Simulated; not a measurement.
Runs of the program on In. It takes space group Im-3m (No. 229, cubic). The conventional cell has a = 3.765 Å, b = 3.765 Å, c = 3.765 Å, α = 90.00°, β = 90.00°, γ = 90.00°. Around In (site symmetry m-3m) lie 8 In at 3.26 Å. This isn't the form of In at room conditions, which is tetragonal.

```csv
task,level,spin,cell,k mesh,cutoff (eV),points for each segment of the path,gap on the mesh (eV),pressure (GPa),relaxed volume (Å³/atom)
band structure,r2SCAN,"SOC, no magnetisation",as given,7 × 7 × 7,500,14,none,(a),-
relaxation of cell and atoms,RPBE+D3(BJ),off,relaxed,10 × 10 × 10,420,-,none,0.0,20.24
relaxation of cell and atoms,PBEsol+D4,off,relaxed,10 × 10 × 10,420,-,none,0.0,(b)
relaxation of cell and atoms,RPBE+D4,off,relaxed,10 × 10 × 10,420,-,none,0.0,26.56
relaxation of cell and atoms,PBEsol+D3(BJ),off,relaxed,10 × 10 × 10,420,-,none,0.0,24.43
```

Alike in all rows: potentials or basis built-in PAW; smearing fermi-dirac 0.05 eV.

Question: Estimate the missing entries.

Answer: (a) -0.1; (b) 25.01.

Caveats: the PAW data sets come from PBE, with cores solved anew for the run's functional, which leaves a small shift of forces and pressure; the plane-wave basis is chosen anew once the cell has moved, so the energies of steps on either side of that aren't comparable (some runs); pairwise dispersion overbinds metals, which lowers pressure and volume (some runs); the volume moved by over 15 % (some runs).

A k mesh can miss the band edges, and rows without SOC leave out spin-orbit coupling on In.

A gap of «none» marks a metal or a gap under the smearing width.

Runs at the PBE level aren't shown here.

Wall time of the runs: RPBE+D4 cell relaxation, 2.1 s; PBEsol+D3(BJ) cell relaxation, 3.3 s; PBEsol+D4 cell relaxation, 3.4 s; RPBE+D3(BJ) cell relaxation, 4.7 s; r2SCAN band structure with spin-orbit coupling, 11 s. They ran on 2 threads of Arm Neoverse V1. Launch command: `dft run input.yaml --threads 2 --pin off --max-ram 5632MiB --backend cpu --events-out ev --progress --plain --runs-dir out`. This isn't a like-for-like benchmark. The hosts were shared, and the program was a development build.
